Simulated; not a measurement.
# HfS: energy over the lattice constants a and c

A grid of calculations on HfS (P-6m2, No. 187; 2 atoms in the cell), to see where the energy is lowest and how it rises around there.

Program: an electronic-structure code. Level of theory: DFT PBE, scalar-relativistic, plane waves, PAW. These are calculated values, not measurements.

17 further runs of the same task are left out: 17 set aside as unsound or not needed.

## 1. Starting point

The structure is hexagonal, space group P-6m2 (No. 187). Conventional cell: a = 3.385 Å, b = 3.385 Å, c = 3.429 Å, α = 90.00°, β = 90.00°, γ = 120.00°. Around Hf (site symmetry -6m2) lie 6 S at 2.60 Å. S (site symmetry -6m2) is surrounded by 6 Hf at 2.60 Å.

Coordinates:

```
Hf S
1.0
     3.38520    0.00000    0.00000
    -1.69260    2.93167    0.00000
     0.00000    0.00000    3.42924
Hf S
1 1
Direct
  0.00000 0.00000 0.00000
  0.66667 0.33333 0.50000
```

Source of the structure: the Materials Project (structure only).

## 2. Probe: one point at the start

input.yaml

```yaml
crystal:
  lattice:
    - [3.3851959966, 0.0, 0.0]
    - [-1.6925979983, 2.9316657298, 0.0]
    - [0.0, 0.0, 3.42923596]
  atoms:
    - { symbol: Hf, position: [0.0, 0.0, 0.0] }
    - { symbol: S, position: [0.66666667, 0.33333333, 0.5] }
basis:
  ecutwfc: 420
kpoints:
  mp_grid: { grid: [6, 6, 6] }
hamiltonian:
  xc: pbe
  pseudopotentials: { kind: paw, paw: { folder: soft_1 } }
scf:
  occupations: { method: gaussian, width: 0.1 }
output:
  forces: true
  stress: true
  eigenvalues: true
```

Run with:

```
> dft run input.yaml --threads 1 --pin off --max-ram 2048MiB --backend cpu --events-out ev --progress --plain --runs-dir out
```

What it wrote, shortened:

```text
[...]
SCF converged after 8 iterations
Free energy (F): -16627.262888 eV
[...]
E sigma→0 (E₀):  -16627.262016 eV
Entropy (-TS):   -0.001743 eV (-0.871 meV/atom)
Fermi energy:    17.554908 eV
[...]
--- Forces (eV/Å), atoms counted from 1 ---
  atom   1  Hf    -0.00000000     0.00000000     0.00000000
  atom   2  S     -0.00000000     0.00000000     0.00000000
[...]
--- Stress (GPa, compression-positive) ---
        1.827874       0.000000      -0.000000
        0.000000       1.827874      -0.000000
       -0.000000      -0.000000       2.761386
  P = ⅓ Tr σ = 2.1390 GPa (21.390 kbar)
--- Band table (eV; the first three rows and the last of 28) ---
  k-point 0: bands = ["-45.1436", "-13.8768", "-13.6229", "-13.6229", "1.1400", "4.9088", "4.9107", "4.9107", "4.9135", "4.9135", "4.9517", "4.9933", "13.4542", "13.4542", "13.6717", "14.3691", "19.0611", "20.0653", "20.0653", "20.4417"]
[...]
```

Wall time 3.8 s (1 thread of Arm Neoverse N1, shared host); peak memory 0.29 GiB.

Read-out: pressure 2.1 GPa, largest force 0.00 eV/Å, gap on this mesh none (metal). By this gap the next run takes a mesh of 15×15×12.

## 3. Full relaxation

Changes to input.yaml since step 2:

```diff
@@ -11,3 +11,3 @@
 kpoints:
-  mp_grid: { grid: [6, 6, 6] }
+  mp_grid: { grid: [15, 15, 12] }
 hamiltonian:
@@ -21 +21,10 @@
   eigenvalues: true
+  write_density: true
+  write_potential: true
+  elf: true
+  volumetric_format: npy
+relax:
+  adjacent_minimum: "off"
+  f_tol: 0.005
+  max_steps: 80
+  cell: { stress_tol: 0.05 }
```

Run with:

```
> dft run input.yaml --threads 1 --pin off --max-ram 2048MiB --backend cpu --events-out ev --progress --plain --runs-dir out
```

What it wrote:

```text
Warning: RAYON_NUM_THREADS=1 ignored (pool sized by the plan → 1); use --threads N
Engine: dft, aarch64-unknown-linux-gnu
Pseudopotentials: kind: paw
Pseudopotential: Hf, paw, valence charge 26, recommended cutoff 420 eV (normal), <dir>
Pseudopotential: S, paw, valence charge 6, recommended cutoff 420 eV (normal), <dir>
Functional definition: PBE
  parameter kappa = 0.804
  parameter beta = 0.06672455060314922
  exchange = pbe_x(kappa = kappa, mu = beta*pi^2/3)
  correlation = pbe_c(beta = beta)
Crystal: 2 atoms, lattice volume = 34.033 Å³
Basis set: ecut = 420 eV, 671 PW (Γ), exchange–correlation on 48×48×48 points (8 copies of the dense FFT grid, shifted against one another)
Bands: 20, of which v1, the nominal top of the filled ones, is band 16 counted from 1 (15 counted from 0)
Symmetry: 12 space group operations
Space group: P-6m2 (ITA 187), of the structure as read, at distance tolerance 3.2e-5 Å
k-points: 189 of 2700 (time reversal used)
Non-local potential: Hf, projectors of the file, l = 0: 3, l = 1: 2, l = 2: 2, l = 3: 3
Non-local potential: S, projectors of the file, l = 0: 2, l = 1: 2, l = 2: 1
PAW form: soft (Blöchl's): semilocal exchange-correlation on the pseudo side does not see the compensation charge
PAW one-centre angular grid: Hf, 590 points (default); XC on 64 Gauss nodes
PAW one-centre angular grid: S, 110 points (default); XC on 64 Gauss nodes
Initial density: superposition of atomic densities (chi_scale 0.1, normalization cell, long waves kept (reshape's long-wave potential 0.00 eV rms))
Initial wavefunctions: pseudopotential atomic-orbital guess
Functional: x = pbe(κ = 0.804, μ = 0.2195149727645171), c = pbe(β = 0.06672455060314922)
SCF iter   1: F=—  HF=-16627.558124 eV  |F-HF|=—  |Δ(HF+E_count)|=         —  Δρ=4.77e-2  dr2=1.08e0  ethr=3.10e-3  ⟨swp⟩=5.9  Hψ=17655  notcnv=0
preconditioner: auto → none  [metal: Δε(μ)=0.066 eV  Ē_g=17.705 eV  σ=0.100 eV  W_gap=0.35  n_scr=8 (ndim 8)  ℏωp=34.9 eV  f_vac=0.000  D(μ)=0.13/eV (n_scr^D=0)  sad-step TF]
SCF iter   2: F=—  HF=-16627.345169 eV  |F-HF|=—  |Δ(HF+E_count)|=   2.13e-1  Δρ=2.56e-2  dr2=3.05e-1  ethr=3.10e-3  ⟨swp⟩=2.0  Hψ=6035  notcnv=0
SCF iter   3: F=—  HF=-16627.274680 eV  |F-HF|=—  |Δ(HF+E_count)|=   7.05e-2  Δρ=6.80e-3  dr2=1.20e-2  ethr=9.53e-4  ⟨swp⟩=2.3  Hψ=6917  notcnv=0
SCF iter   4: F=—  HF=-16627.252800 eV  |F-HF|=—  |Δ(HF+E_count)|=   2.19e-2  Δρ=2.58e-3  dr2=1.52e-3  ethr=3.75e-5  ⟨swp⟩=2.1  Hψ=9090  notcnv=0
SCF iter   5: F=—  HF=-16627.253444 eV  |F-HF|=—  |Δ(HF+E_count)|=   6.43e-4  Δρ=5.98e-4  dr2=1.58e-4  ethr=4.74e-6  ⟨swp⟩=2.0  Hψ=6033  notcnv=0
SCF iter   6: F=—  HF=-16627.253355 eV  |F-HF|=—  |Δ(HF+E_count)|=   8.88e-5  Δρ=8.89e-5  dr2=1.62e-6  ethr=4.95e-7  ⟨swp⟩=2.0  Hψ=6807  notcnv=0
SCF iter   7: F=—  HF=-16627.253373 eV  |F-HF|=—  |Δ(HF+E_count)|=   1.80e-5  Δρ=2.68e-5  dr2=1.29e-7  ethr=5.06e-9  ⟨swp⟩=2.1  Hψ=6785  notcnv=0
SCF iter   8: F=-16627.253373 eV  HF=-16627.253373 eV  |F-HF|=1.93e-10  |Δ(HF+E_count)|=   8.68e-9  Δρ=1.90e-6  dr2=7.52e-10  ethr=3.13e-10  ⟨swp⟩=9.3  Hψ=26335  notcnv=0
SCF 1 converged in 8 iterations: F = -16627.253373 eV  dr2 = 7.52e-10
relax step   1: F+E_penalty+E_count = -16627.25337267 eV  Δ(F+E_penalty+E_count) = +0.000e0 eV  max|allowed force component| = 2.891e-17 eV/Å  Δτ_max = 0.0000 Å  P = +2.240 GPa  Ω = 34.033 Å³  (8 SCF iters, dr2 threshold 1.00e-7 eV, accepted)
Crystal: 2 atoms, lattice volume = 34.859 Å³
Initial density: handed on by an earlier stage of this run
Initial wavefunctions: those handed on with the density
iter 1 solved again at ethr=3.48e-6 eV; its pass at ethr=3.10e-3 eV (dr2=1.11e-3 eV) is discarded
SCF iter   1: F=—  HF=-16627.255284 eV  |F-HF|=—  |Δ(HF+E_count)|=         —  Δρ=1.31e-3  dr2=1.05e-3  ethr=3.48e-6  ⟨swp⟩=1.9  Hψ=21987  notcnv=0
preconditioner: auto → none  [metal: Δε(μ)=0.045 eV  Ē_g=17.251 eV  σ=0.100 eV  W_gap=0.24  n_scr=8 (ndim 8)  ℏωp=34.4 eV  f_vac=0.000  D(μ)=0.18/eV (n_scr^D=0)]
SCF iter   2: F=—  HF=-16627.254969 eV  |F-HF|=—  |Δ(HF+E_count)|=   3.15e-4  Δρ=6.15e-4  dr2=1.37e-4  ethr=3.28e-6  ⟨swp⟩=2.0  Hψ=6006  notcnv=0
SCF iter   3: F=—  HF=-16627.254953 eV  |F-HF|=—  |Δ(HF+E_count)|=   1.68e-5  Δρ=2.04e-4  dr2=1.76e-5  ethr=4.27e-7  ⟨swp⟩=2.0  Hψ=6043  notcnv=0
SCF iter   4: F=—  HF=-16627.254949 eV  |F-HF|=—  |Δ(HF+E_count)|=   3.38e-6  Δρ=9.32e-5  dr2=3.03e-6  ethr=5.50e-8  ⟨swp⟩=2.0  Hψ=5864  notcnv=0
SCF iter   5: F=—  HF=-16627.254949 eV  |F-HF|=—  |Δ(HF+E_count)|=   6.36e-7  Δρ=2.78e-5  dr2=2.24e-7  ethr=9.47e-9  ⟨swp⟩=2.0  Hψ=6809  notcnv=0
SCF iter   6: F=-16627.254949 eV  HF=-16627.254949 eV  |F-HF|=1.85e-8  |Δ(HF+E_count)|=   9.93e-8  Δρ=4.57e-6  dr2=5.74e-9  ethr=6.25e-10  ⟨swp⟩=9.3  Hψ=26301  notcnv=0
the search or the solves at the SCF's close seem to have found levels that the self-consistency loop had missed (the run counts 1). By its estimate they hold under 1e-12 electrons; where the run keeps them, the occupations were computed again with them
SCF 2 converged in 6 iterations: F = -16627.254949 eV  dr2 = 5.74e-9
relax step   2: F+E_penalty+E_count = -16627.25494866 eV  Δ(F+E_penalty+E_count) = -1.576e-3 eV  max|allowed force component| = 3.469e-17 eV/Å  Δτ_max = 0.0000 Å  P = -1.400 GPa  Ω = 34.859 Å³  energy of the carried Pulay correction = -2.690e-4 eV  (6 SCF iters, dr2 threshold 2.00e-7 eV, accepted)
Crystal: 2 atoms, lattice volume = 34.521 Å³
iter 1 solved again at ethr=1.03e-6 eV; its pass at ethr=3.10e-3 eV (dr2=3.29e-4 eV) is discarded
SCF iter   1: F=—  HF=-16627.256726 eV  |F-HF|=—  |Δ(HF+E_count)|=         —  Δρ=6.68e-4  dr2=2.74e-4  ethr=1.03e-6  ⟨swp⟩=2.5  Hψ=21923  notcnv=0
preconditioner: auto → none  [metal: Δε(μ)=0.050 eV  Ē_g=17.273 eV  σ=0.100 eV  W_gap=0.27  n_scr=8 (ndim 8)  ℏωp=34.6 eV  f_vac=0.000  D(μ)=0.19/eV (n_scr^D=0)]
SCF iter   2: F=—  HF=-16627.256636 eV  |F-HF|=—  |Δ(HF+E_count)|=   8.94e-5  Δρ=2.96e-4  dr2=2.62e-5  ethr=8.57e-7  ⟨swp⟩=2.0  Hψ=6054  notcnv=0
SCF iter   3: F=—  HF=-16627.256651 eV  |F-HF|=—  |Δ(HF+E_count)|=   1.47e-5  Δρ=1.14e-4  dr2=4.30e-6  ethr=8.20e-8  ⟨swp⟩=2.0  Hψ=6087  notcnv=0
SCF iter   4: F=—  HF=-16627.256650 eV  |F-HF|=—  |Δ(HF+E_count)|=   7.54e-7  Δρ=4.28e-5  dr2=2.69e-7  ethr=1.34e-8  ⟨swp⟩=2.0  Hψ=5868  notcnv=0
SCF iter   5: F=-16627.256650 eV  HF=-16627.256650 eV  |F-HF|=6.14e-9  |Δ(HF+E_count)|=   8.16e-8  Δρ=1.28e-5  dr2=2.71e-8  ethr=6.25e-10  ⟨swp⟩=9.9  Hψ=29832  notcnv=0
SCF 3 converged in 5 iterations: F = -16627.256650 eV  dr2 = 2.71e-8
  Residual-converged pass: ⟨swp⟩=1.0  Hψ=4540  notcnv=0  max |occ|·‖R‖ = 7.0e-9 eV (tolerance 1.0e-8 eV)  dr2=2.71e-8  dr2_onsite=1.35e-8  max |Δocc| = 2.9e-10
relax step   3: F+E_penalty+E_count = -16627.25665028 eV  Δ(F+E_penalty+E_count) = -1.702e-3 eV  max|allowed force component| = 7.459e-17 eV/Å  Δτ_max = 0.0000 Å  P = -0.043 GPa  Ω = 34.521 Å³  energy of the carried Pulay correction = -1.612e-4 eV  (5 SCF iters, dr2 threshold 2.00e-7 eV, accepted)
Crystal: 2 atoms, lattice volume = 34.518 Å³
iter 1 solved again at ethr=4.59e-8 eV; its pass at ethr=3.10e-3 eV (dr2=1.47e-5 eV) is discarded
SCF iter   1: F=—  HF=-16627.256682 eV  |F-HF|=—  |Δ(HF+E_count)|=         —  Δρ=1.72e-4  dr2=1.45e-5  ethr=4.59e-8  ⟨swp⟩=2.9  Hψ=22223  notcnv=0
preconditioner: auto → none  [metal: Δε(μ)=0.042 eV  Ē_g=17.275 eV  σ=0.100 eV  W_gap=0.23  n_scr=8 (ndim 8)  ℏωp=34.6 eV  f_vac=0.000  D(μ)=0.19/eV (n_scr^D=0)]
SCF iter   2: F=—  HF=-16627.256701 eV  |F-HF|=—  |Δ(HF+E_count)|=   1.85e-5  Δρ=6.14e-5  dr2=7.48e-7  ethr=4.52e-8  ⟨swp⟩=2.1  Hψ=5274  notcnv=0
SCF iter   3: F=-16627.256701 eV  HF=-16627.256701 eV  |F-HF|=8.90e-8  |Δ(HF+E_count)|=   1.84e-7  Δρ=1.89e-5  dr2=6.36e-8  ethr=5.02e-10  ⟨swp⟩=10.9  Hψ=32194  notcnv=0
SCF 4 converged in 3 iterations: F = -16627.256701 eV  dr2 = 6.36e-8
  Residual-converged pass: ⟨swp⟩=1.0  Hψ=4542  notcnv=0  max |occ|·‖R‖ = 7.1e-9 eV (tolerance 1.0e-8 eV)  dr2=6.36e-8  dr2_onsite=7.30e-8  max |Δocc| = 2.6e-10
relax step   4: F+E_penalty+E_count = -16627.25670056 eV  Δ(F+E_penalty+E_count) = -5.028e-5 eV  max|allowed force component| = 7.228e-17 eV/Å  Δτ_max = 0.0000 Å  P = -0.003 GPa  Ω = 34.518 Å³  energy of the carried Pulay correction = -1.597e-4 eV  (3 SCF iters, dr2 threshold 1.61e-7 eV, accepted)
Initial wavefunctions: pseudopotential atomic-orbital guess (no wavefunctions were taken with the density)
iter 1 solved again at ethr=3.84e-8 eV; its pass at ethr=3.10e-3 eV (dr2=1.23e-5 eV) is discarded
SCF iter   1: F=—  HF=-16627.256806 eV  |F-HF|=—  |Δ(HF+E_count)|=         —  Δρ=1.64e-4  dr2=2.55e-7  ethr=3.84e-8  ⟨swp⟩=4.1  Hψ=30436  notcnv=0
preconditioner: auto → none  [metal: Δε(μ)=0.041 eV  Ē_g=17.275 eV  σ=0.100 eV  W_gap=0.22  n_scr=8 (ndim 8)  ℏωp=34.6 eV  f_vac=0.000  D(μ)=0.19/eV (n_scr^D=0)]
SCF iter   2: F=—  HF=-16627.256855 eV  |F-HF|=—  |Δ(HF+E_count)|=   4.95e-5  Δρ=8.21e-5  dr2=6.02e-8  ethr=7.98e-10  ⟨swp⟩=2.0  Hψ=6097  notcnv=0
SCF iter   3: F=—  HF=-16627.256864 eV  |F-HF|=—  |Δ(HF+E_count)|=   8.34e-6  Δρ=1.84e-5  dr2=5.01e-9  ethr=1.88e-10  ⟨swp⟩=2.9  Hψ=6618  notcnv=0
SCF iter   4: F=—  HF=-16627.256864 eV  |F-HF|=—  |Δ(HF+E_count)|=   4.26e-7  Δρ=2.00e-6  dr2=7.57e-11  ethr=1.57e-11  ⟨swp⟩=2.0  Hψ=6746  notcnv=0
SCF iter   5: F=—  HF=-16627.256864 eV  |F-HF|=—  |Δ(HF+E_count)|=   4.81e-9  Δρ=3.30e-7  dr2=4.97e-11  ethr=1.00e-12  ⟨swp⟩=7.0  Hψ=20835  notcnv=0
SCF iter   6: F=-16627.256864 eV  HF=-16627.256864 eV  |F-HF|=3.64e-12  |Δ(HF+E_count)|=  7.28e-12  Δρ=9.46e-8  dr2=4.73e-13  ethr=1.00e-12  ⟨swp⟩=5.2  Hψ=20019  notcnv=0
SCF 5 converged in 6 iterations: F = -16627.256864 eV  dr2 = 4.73e-13
relax step   5: F+E_penalty+E_count = -16627.25686421 eV  Δ(F+E_penalty+E_count) = -1.636e-4 eV  max|allowed force component| = 6.072e-17 eV/Å  Δτ_max = 0.0000 Å  P = -0.003 GPa  Ω = 34.518 Å³  stress off target by 6.49e-3 GPa  SCF on the basis re-selected at this cell (its energy is not comparable with the rows above)  (6 SCF iters)
basis re-selected at this cell: Δ(F+E_penalty+E_count) = -1.636e-4 eV, ΔP = +0.000 GPa vs the last step (what re-selecting the basis moved, of the pressure what is left beyond the Pulay correction that the steps carried, after the strain that the cell walked since its last selection, with what the two solves' SCF thresholds leave and, on support functions, any second-order correction that the steps lacked; it is no measure of the basis error at this ecutwfc). This SCF's stress stands 6.49e-3 GPa from its target on what of the cell is left free (relax.cell.stress_tol is 5.00e-2 GPa) and its largest allowed force component is 6.07e-17 eV/Å (relax.f_tol is 5.00e-3 eV/Å): within both
SCF converged after 6 iterations
Free energy (F): -16627.256864 eV
Harris-Foulkes:  -16627.256864 eV  (|F-HF|=3.64e-12)
Internal energy: -16627.255912 eV  (E = F + TS)
E sigma→0 (E₀):  -16627.256388 eV
Entropy (-TS):   -0.000952 eV (-0.476 meV/atom)
Fermi energy:    17.268550 eV
--- Per-component energies (eV) ---
  E_band       = -5.560848
  E_kinetic    = 516.961418
  E_local      = -6959.420680  (includes V_loc(G=0)·N_el)
  E_nonlocal   = 93.017548
  E_hartree    = 3375.264283
  E_xc         = -356.960498
  E_vxc        = -339.852466  (∫ρ·V_xc dr)
  E_paw        = -8305.076895  (= ΣΔE_a)
  E_vpaw       = -66.795316  (= ΣTr[D̂ρ^β])
  E_aug_tail   = 0.000082  (compensation charges beyond the density's cutoff)
  E_ewald      = -4991.041171
  E_smearing   = -0.000952  (= −TS)
  E_closure    = 0.000000  (closes the sum)
  Σ components = -16627.256864   (vs F -16627.256864, Δ=0.00e0)
--- Forces (eV/Å), atoms counted from 1 ---
  atom   1  Hf    -0.00000000    -0.00000000     0.00000000
  atom   2  S     -0.00000000    -0.00000000     0.00000000
  max |Σ_I F_I| component: 4.34e-16 eV/Å
--- Stress (GPa, compression-positive) ---
       -0.001167       0.000000      -0.000000
       -0.000000      -0.001167      -0.000000
       -0.000000      -0.000000      -0.006489
  P = ⅓ Tr σ = -0.0029 GPa (-0.029 kbar)
--- Band table (eV; the first three rows and the last of 189) ---
  k-point 0: bands = ["-45.4633", "-14.1920", "-13.9379", "-13.9379", "0.9528", "4.5876", "4.5894", "4.5894", "4.5916", "4.5916", "4.6310", "4.6705", "13.2293", "13.2293", "13.3781", "14.1399", "18.7057", "19.7529", "19.7529", "20.1103"]
  k-point 1: bands = ["-45.4628", "-14.2101", "-13.9365", "-13.9365", "1.0350", "4.5861", "4.5888", "4.5888", "4.5926", "4.5926", "4.6308", "4.6705", "12.5533", "13.2629", "13.2629", "14.8818", "18.9187", "18.9984", "18.9984", "20.7793"]
  k-point 2: bands = ["-45.4615", "-14.2593", "-13.9326", "-13.9326", "1.2691", "4.5825", "4.5863", "4.5863", "4.5960", "4.5960", "4.6299", "4.6705", "11.4119", "13.3542", "13.3542", "15.8580", "18.2119", "18.2119", "19.4634", "21.0950"]
  k-point 188: bands = ["-45.4379", "-14.3477", "-14.1681", "-14.1359", "2.7249", "4.5929", "4.5959", "4.5990", "4.5993", "4.6294", "4.6560", "4.6860", "10.0234", "10.6898", "12.0879", "16.8839", "19.6404", "21.0052", "21.3178", "22.7516"]
--- Relaxed structure (4 steps of the walk, 4 accepted, 1 SCFs on fresh bases) ---
  F+E_penalty+E_count = -16627.25686421 eV   max|allowed force component| = 6.072e-17 eV/Å   (the final SCF, on the basis selected at the relaxed cell)
  cell:  # Å, volume = 34.5184 Å³
    - [3.39801671758057, 0.0, -1.3412235357322179e-33]
    - [-1.699008358790285, 2.9427687999089858, 5.653782273560676e-19]
    - [-1.3586722847912016e-33, 6.613357479769273e-19, 3.4519891439914367]
  atoms:
    - { symbol: Hf, position: [1.850371700815422e-17, -1.850371700815423e-17, -1.0109172831306201e-33] }
    - { symbol: S, position: [0.6666666666666666, 0.3333333333333333, 0.5] }
```

Run time: 2.1 min. Hardware: 1 thread of Arm Neoverse N1, shared host; peak memory 0.43 GiB.

Relaxation path:

| step | E - E(step 1) (eV/cell) | largest force component (eV/Å) | pressure (GPa) | volume (Å³) |
| --- | --- | --- | --- | --- |
| 1 | 0.0000 | 0.0000 | 2.24 | 34.03 |
| 2 | -0.0016 | 0.0000 | -1.40 | 34.86 |
| 3 | -0.0033 | 0.0000 | -0.04 | 34.52 |
| 4 | -0.0033 | 0.0000 | 0.00 | 34.52 |
| 5 | -0.0035 | 0.0000 | 0.00 | 34.52 |

Step 1 is the start. Step 5 repeats the geometry before it on a plane-wave basis chosen anew for that cell, so its energy need not be comparable with the rows above.

|  | before | after | change |
| --- | --- | --- | --- |
| a (Å) | 3.385 | 3.398 | +0.4 % |
| b (Å) | 3.385 | 3.398 | +0.4 % |
| c (Å) | 3.429 | 3.452 | +0.7 % |
| volume (Å³/atom) | 17.02 | 17.26 | +1.4 % |
| shortest distance (Å) | 2.600 | 2.613 | +0.5 % |
| space group (0.01 Å) | P-6m2 | P-6m2 | same |

The run keeps the 12 symmetry operations of the start, so it could not have lowered the symmetry.

Density in a lattice plane of the grid's cell (edges 3.40 and 3.45 Å, at 0.333 of the third edge), which holds S.

Values in e/Å³, 12 rows by 12 columns:
```
0.34 0.48 0.55 0.46 0.31 0.23 0.20 0.20 0.20 0.20 0.20 0.24
0.26 0.30 0.31 0.29 0.25 0.26 0.30 0.35 0.37 0.35 0.30 0.26
0.25 0.20 0.18 0.20 0.25 0.37 0.54 0.71 0.77 0.71 0.55 0.37
0.29 0.18 0.14 0.17 0.30 0.54 0.88 1.10 1.13 1.10 0.89 0.55
0.34 0.18 0.14 0.18 0.35 0.71 1.05 0.93 0.69 0.94 1.07 0.71
0.37 0.19 0.14 0.19 0.38 0.78 1.06 0.63 0.21 0.65 1.08 0.78
0.34 0.18 0.14 0.18 0.35 0.71 1.05 0.93 0.69 0.94 1.07 0.71
0.29 0.18 0.14 0.17 0.30 0.54 0.88 1.10 1.13 1.10 0.89 0.55
0.25 0.20 0.18 0.20 0.25 0.37 0.54 0.71 0.77 0.71 0.55 0.37
0.26 0.30 0.31 0.29 0.25 0.26 0.30 0.35 0.37 0.35 0.30 0.26
0.34 0.48 0.55 0.46 0.31 0.23 0.20 0.20 0.20 0.20 0.20 0.24
0.39 0.60 0.70 0.57 0.36 0.22 0.17 0.15 0.15 0.16 0.17 0.24
```
Columns run along the first of these edges and rows up along the second, over one cell in 12 and 12 even steps from the bottom left corner. Atoms in the plane (fractional): S at (0.67, 0.50).

ELF in the same plane.

Values, 12 rows by 12 columns:
```
0.17 0.24 0.28 0.24 0.16 0.15 0.21 0.26 0.28 0.26 0.21 0.16
0.14 0.13 0.14 0.12 0.14 0.26 0.46 0.59 0.61 0.58 0.46 0.26
0.26 0.11 0.08 0.11 0.27 0.55 0.74 0.79 0.79 0.79 0.74 0.54
0.50 0.19 0.09 0.19 0.50 0.78 0.83 0.76 0.68 0.76 0.83 0.76
0.65 0.29 0.13 0.28 0.63 0.82 0.73 0.33 0.14 0.35 0.74 0.82
0.69 0.32 0.15 0.32 0.67 0.83 0.63 0.09 0.01 0.13 0.64 0.82
0.65 0.29 0.13 0.28 0.63 0.82 0.73 0.33 0.14 0.35 0.74 0.82
0.50 0.19 0.09 0.19 0.50 0.78 0.83 0.76 0.68 0.76 0.83 0.76
0.26 0.11 0.08 0.11 0.27 0.55 0.74 0.79 0.79 0.79 0.74 0.54
0.14 0.13 0.14 0.12 0.14 0.26 0.46 0.59 0.61 0.58 0.46 0.26
0.17 0.24 0.28 0.24 0.16 0.15 0.21 0.26 0.28 0.26 0.21 0.16
0.21 0.31 0.36 0.31 0.19 0.13 0.13 0.14 0.14 0.14 0.13 0.14
```
Columns run along the first of these edges and rows up along the second, over one cell in 12 and 12 even steps from the bottom left corner. Atoms in the plane (fractional): S at (0.67, 0.50).

Both are smooth fields of the valence electrons: close to the nuclei they are not physical.

Outside the cores ELF peaks at 0.87 beside S, off the lines to its neighbours, 0.9 Å from S; 0.87 on the S–Hf line, 0.8 Å from S; 0.79 between the atoms, 1.9 Å from Hf.

(Part 1 of 3 ends here.)
